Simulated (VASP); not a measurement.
The system is HgS.

```
CELL_PARAMETERS angstrom
0.00000 2.92585 2.92585
2.92585 0.00000 2.92585
2.92585 2.92585 0.00000
ATOMIC_POSITIONS crystal
Hg 0.00000 0.00000 0.00000
S 0.75000 0.75000 0.75000
```

Measurements of this composition are mostly on another form, of space group No. 152.

- Program: VASP 6.6.1
- Task: relaxation of cell and atoms
- Functional: PBE
- Potentials or basis: VASP PAW PBE potentials, release 64 (Hg, S)
- Cutoff: 600 eV
- k mesh: 8 × 8 × 8
- Occupations: fermi-dirac, width 0.05 eV
- Spin: no spin polarisation

At the start: pressure 4.6 GPa; volume 25.05 Å³/atom.

**Question.** How do energy, volume and symmetry change on relaxing?

**Answer.** Over 3 steps the energy falls by 26.5 meV/atom and the volume is 27.02 Å³/atom (+7.9 %); space group F-43m (No. 216, to 0.05 Å).

The path:
```
step  energy change (eV)  largest force (eV/Å)  pressure (GPa)  volume (Å³)
   1              0.0000                0.0000            4.63        50.09
   2             -0.0468                0.0000           -1.27        55.52
   3             -0.0529                0.0000            0.01        54.03
```

Final structure:
```cif
data_structure
_symmetry_space_group_name_H-M 'P 1'
_symmetry_Int_Tables_number 1
_cell_length_a 4.2434
_cell_length_b 4.2434
_cell_length_c 4.2434
_cell_angle_alpha 60.000
_cell_angle_beta 60.000
_cell_angle_gamma 60.000
_cell_volume 54.03
loop_
_atom_site_label
_atom_site_type_symbol
_atom_site_fract_x
_atom_site_fract_y
_atom_site_fract_z
_atom_site_occupancy
Hg1 Hg 0.00000 0.00000 0.00000 1
S1 S 0.75000 0.75000 0.75000 1
```

Timing: the PBE cell relaxation behind this (2 atoms in its input) took 2.4 min (wall time) on one MPI rank of AMD EPYC 7R43 (Zen 3). The command was `mpirun -np 1 vasp_std > vasp.out`. The host was shared with other jobs, which can slow a run.
